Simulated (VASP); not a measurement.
Runs of VASP 6.6.1 on TaF3. Symmetry: Pm-3m, No. 221, cubic system. Conventional cell: a = 3.901 Å, b = 3.901 Å, c = 3.901 Å, α = 90.00°, β = 90.00°, γ = 90.00°. Ta (site symmetry m-3m) is surrounded by 6 F at 1.95 Å. Around F (site symmetry 4/mmm) lie 2 Ta at 1.95 Å. 

```tsv
level	gap on the mesh (eV)	pressure (GPa)	relaxed volume (Å³/atom)
revPBE	none	0.0	(a)
PW91	none	0.0	17.55
optB88-vdW	none	0.0	17.42
PBE	none	0.0	17.54
RPBE	none	0.0	18.01
BLYP	none	0.0	18.06
rev-vdW-DF2	none	0.0	17.31
r2SCAN	none	0.0	(b)
```

Alike in all rows: task relaxation of cell and atoms; potentials or basis VASP PAW PBE potentials, release 64 (Ta_pv, F); no spin polarisation; cell relaxed; k mesh 5 × 5 × 5; cutoff (eV) 600; smearing fermi-dirac 0.05 eV.

Estimate the missing entries.

(a) 17.90; (b) 17.15.

Caveats: the volume moved by over 15 % at a fixed basis, so the end points are rough; the PAW data sets were made with another functional, which shifts forces and pressure a little (some runs).

A k mesh can miss the band edges, and the runs leave out spin-orbit coupling on Ta.

A gap of «none» marks a metal or a gap under the smearing width.

Timing: 8 timed runs behind this (inputs of 4 atoms) needed 24 s to 5.3 min of wall time each (median 58 s), on one MPI rank of AMD EPYC 9R45 (Zen 5). Among them: RPBE cell relaxation, 24 s; r2SCAN cell relaxation, 5.3 min. The times give a sense of scale, and aren't a controlled comparison. The hosts were shared with other jobs.
